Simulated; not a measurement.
# MgSe: what symmetry allows forces and stress to be

```yaml
crystal:
  lattice:
    - [4.08178, 0.00000, 0.00000]
    - [-2.04089, 3.53492, 0.00000]
    - [0.00000, 0.00000, 6.69340]
  atoms:
    - { symbol: Mg, position: [0.66667, 0.33333, 0.49654] }
    - { symbol: Mg, position: [0.33333, 0.66667, 0.00286] }
    - { symbol: Se, position: [0.66667, 0.33333, 0.89571] }
    - { symbol: Se, position: [0.33333, 0.66667, 0.35489] }
```

The calculation used DFT PBEsol, scalar-relativistic, plane waves, PAW.

Cutoff 420 eV; k points 9×9×4 on the computed 4-atom cell (Γ-centred); Gaussian smearing, width 0.02 eV; no spin polarisation.

This distorted cell has space group P3m1, with 6 operations.

Without a calculation: in which directions can each atom feel a force?

A force must be left unchanged by every operation that keeps its atom in place, so it lies in the space that those operations leave fixed. Atoms that the group maps onto each other feel forces of one size.
```json
{"atom": "Mg1", "site symmetry": "3m.", "operations at the site": "6", "equivalent to atom": "1", "allowed force (Cartesian)": "along (0.00, 0.00, 1.00)"}
{"atom": "Mg2", "site symmetry": "3m.", "operations at the site": "6", "equivalent to atom": "2", "allowed force (Cartesian)": "along (0.00, 0.00, 1.00)"}
{"atom": "Se3", "site symmetry": "3m.", "operations at the site": "6", "equivalent to atom": "3", "allowed force (Cartesian)": "along (0.00, 0.00, 1.00)"}
{"atom": "Se4", "site symmetry": "3m.", "operations at the site": "6", "equivalent to atom": "4", "allowed force (Cartesian)": "along (0.00, 0.00, 1.00)"}
```

That leaves 4 independent force components of 12, tied by 1 condition that the forces sum to zero, so 3 remain. A relaxation in this cell that keeps the symmetry moves the atoms in these directions alone.

And the stress tensor?

It must be invariant under the point group, which leaves 2 independent components: yz, xz, xy vanish; xx = yy.

Do the computed values obey this?

Yes. Forces (eV/Å):
```
Mg1  0.000  0.000  0.334
Mg2  0.000  0.000 -0.868
Se3  0.000  0.000 -1.158
Se4  0.000  0.000  1.692
```

Stress (GPa, compression positive, xx yy zz yz xz xy): 4.94 4.94 5.49 0.00 0.00 0.00. The program imposes the same operations on density, forces and stress, so this confirms the analysis and is no independent test of the calculation.

This wurtzite form isn't the usual stable structure of the compound.

Timing: the PBEsol single point behind this (4 atoms in its input) took 22 s (wall time) on one thread (processor not recorded). The command was `dft run input.yaml --threads 1 --pin off --max-ram 1331MiB --backend cpu --events-out ev --progress --plain --runs-dir out`. The program was a development build.
